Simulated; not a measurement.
Calculated with an electronic-structure code: LuSi₂Ru₂, settings compared

The input file (plane waves):

```yaml
crystal:
  lattice:
    - [0.0, 4.177531, 0.0]
    - [4.177531, 0.0, 0.0]
    - [2.088765, 2.088765, -4.756074]
  atoms:
    - { symbol: Lu, position: [0.0, 0.0, 0.0] }
    - { symbol: Si, position: [0.378, 0.378, 0.244] }
    - { symbol: Si, position: [0.622, 0.622, 0.756] }
    - { symbol: Ru, position: [0.75, 0.25, 0.5] }
    - { symbol: Ru, position: [0.25, 0.75, 0.5] }
  symmetry: { tolerance: 0.0003 }
kpoints:
  mp_grid: { grid: [5, 5, 5], shift: [0, 0, 0] }
magnetization:
  spin_polarized: false
scf:
  occupations: { method: cold, width: 0.0643 }
hamiltonian:
  pseudopotentials: { kind: paw }
  xc: r2scan
basis:
  ecutwfc: 500
output:
  forces: true
  stress: true
  eigenvalues: true
```

Launch command:

```bash
dft run input.yaml --threads 1 --pin off --max-ram 2560MiB --backend cpu --events-out ev --progress --plain --runs-dir out
```

Origin of the cell: a database entry, scaled a little.

Output of this run (shortened):

```
SCF iter   1: F=—  HF=-27807.693081 eV  Δρ=8.72e-3  dr2=6.60e-2  dr2_τ=5.03e-2
SCF iter   2: F=—  HF=-27807.705392 eV  S|Δr|=    0.00e0  Δρ=5.50e-3  dr2=2.96e-2  dr2_τ=2.82e-3  defer=31
SCF iter   3: F=—  HF=-27807.699629 eV  S|Δr|=    0.00e0  Δρ=3.67e-3  dr2=1.32e-2  dr2_τ=4.19e-4  defer=31
SCF iter   4: F=—  HF=-27807.698914 eV  S|Δr|=    0.00e0  Δρ=1.28e-3  dr2=4.04e-3  dr2_τ=1.93e-4  defer=31
SCF iter   5: F=—  HF=-27807.698604 eV  S|Δr|=    0.00e0  Δρ=4.50e-4  dr2=2.08e-4  dr2_τ=1.28e-5  defer=31
SCF iter   6: F=—  HF=-27807.698650 eV  S|Δr|=    0.00e0  Δρ=2.11e-4  dr2=8.18e-5  dr2_τ=2.18e-6  defer=31
SCF iter   7: F=—  HF=-27807.698664 eV  S|Δr|=    0.00e0  Δρ=5.83e-5  dr2=4.41e-6  dr2_τ=4.24e-7  defer=31
SCF iter   8: F=—  HF=-27807.698665 eV  S|Δr|=    0.00e0  Δρ=2.56e-5  dr2=9.89e-7  dr2_τ=3.37e-8  defer=31
SCF iter   9: F=—  HF=-27807.698666 eV  S|Δr|=    0.00e0  Δρ=9.08e-6  dr2=1.20e-7  dr2_τ=2.36e-9  defer=31
SCF iter  10: F=-27807.698666 eV  HF=-27807.698666 eV  S|Δr|=    0.00e0  Δρ=2.66e-6  dr2=8.73e-9  dr2_τ=3.25e-10
SCF 1 converged in 10 iterations: F = -27807.698666 eV  dr2 = 8.73e-9
SCF converged after 10 iterations
Stability not checked: this state was not tested for a lower state beside it, because cold or Methfessel-Paxton smearing, or corrected tetrahedra, fill the levels in a way that the test cannot read (fill_not_monotonic; […]
Free energy (F): -27807.698666 eV
Harris-Foulkes:  -27807.698666 eV  (|F-HF|=4.15e-10)
Internal energy: -27807.701258 eV  (E = F + TS)
E sigma→0 (E₀):  -27807.699530 eV
Entropy (-TS):   0.002592 eV (0.518 meV/atom)
Fermi energy:    15.539193 eV
--- Per-component energies (eV) ---
  E_band       = -250.506813
  E_kinetic    = 1534.410496
  E_local      = -10469.035523  (includes V_loc(G=0)·N_el)
  E_nonlocal   = 1305.306631
  E_hartree    = 4174.953102
  E_xc         = -688.819490
  E_vxc        = -930.392110  (∫ρ·V_xc dr)
  E_paw        = -15380.636783  (= ΣΔE_a)
  E_vpaw       = -98.961404  (= ΣTr[D̂ρ^β])
  E_aug_tail   = 0.000194  (compensation charges beyond the density's cutoff)
  E_vtau       = 58.264818  (kinetic-family band-sum trace: ∫τ·v_τ [+ j·A + Jᵃ·Aᵃ] dr)
  E_ewald      = -8283.782630
  E_core_change = -0.097254  (= ΣΔE_core)
  E_smearing   = 0.002592  (= −TS)
  Σ components = -27807.698666   (vs F -27807.698666, Δ=0.00e0)
--- Forces (eV/Å), atoms counted from 1 ---
  atom   1  Lu     0.000000    -0.000000     0.000000
  atom   2  Si    -0.000000    -0.000000    -1.851557
  atom   3  Si     0.000000     0.000000     1.851557
  atom   4  Ru     0.000000    -0.000000    -0.000000
  atom   5  Ru    -0.000000     0.000000    -0.000000
  max |Σ_I F_I| component: 2.78e-17 eV/Å
--- Stress (GPa, compression-positive) ---
       -8.884619       0.000000       0.000000
        0.000000      -8.884619       0.000000
        0.000000       0.000000      -3.714609
  P = ⅓ Tr σ = -7.1613 GPa (-71.613 kbar)
```

The same input was run again with these changes:

1. `scf.occupations.method` cold → tetrahedron_uncorrected; `scf.occupations.width` 0.0643 → default
2. `hamiltonian.xc` r2scan → pbesol; `kpoints.mp_grid.grid` [5, 5, 5] → [2, 2, 2]
3. `magnetization` { spin_polarized: false } → { spin_polarized: true } (starts: small); `scf.convergence.dr2_threshold` default → 0.0001; `basis.ecutwfc` 500 → "600 eV"; typed moments: Lu1 0.2, Si2 0.2, Si3 0.2, Ru4 0.2, Ru5 0.2
4. `hamiltonian.hubbard` default → { sites: [{ species: Ru, l: d, u_eff: 40.0 }] }; `scf.max_iter` default → 75

```tsv
run	end	SCF iterations	P (GPa)	max force component (eV/Å)	moment (μB)	ΔE(σ→0) (meV/atom)
base	converged	10	-7.16	1.852	–	0
1	converged	10	-6.65	1.885	–	24.00
2	converged	10	-9.30	1.665	–	–
3	converged	19	-7.17	1.852	0.00	-0.91
4	converged	12	-4.77	3.460	–	–
```

Energies are compared only where functional, datasets, charge and starting cell are the same.

Not properties of the system: run 2 (too coarse or loose: `kpoints.mp_grid.grid` = [2, 2, 2]), run 4 (an enormous U).

Caveats of the base run: no moments, though an odd count or open d shells may carry them; no spin-orbit coupling, though heavy elements are present; the k mesh is coarse if the cell is a metal.

Run 3: a starting moment was lost; the SCF threshold is loose for forces.

The base run took 13 s on 1 thread of Arm Neoverse V1, on a shared host, peak memory 0.59 GiB, from the program's own first density.
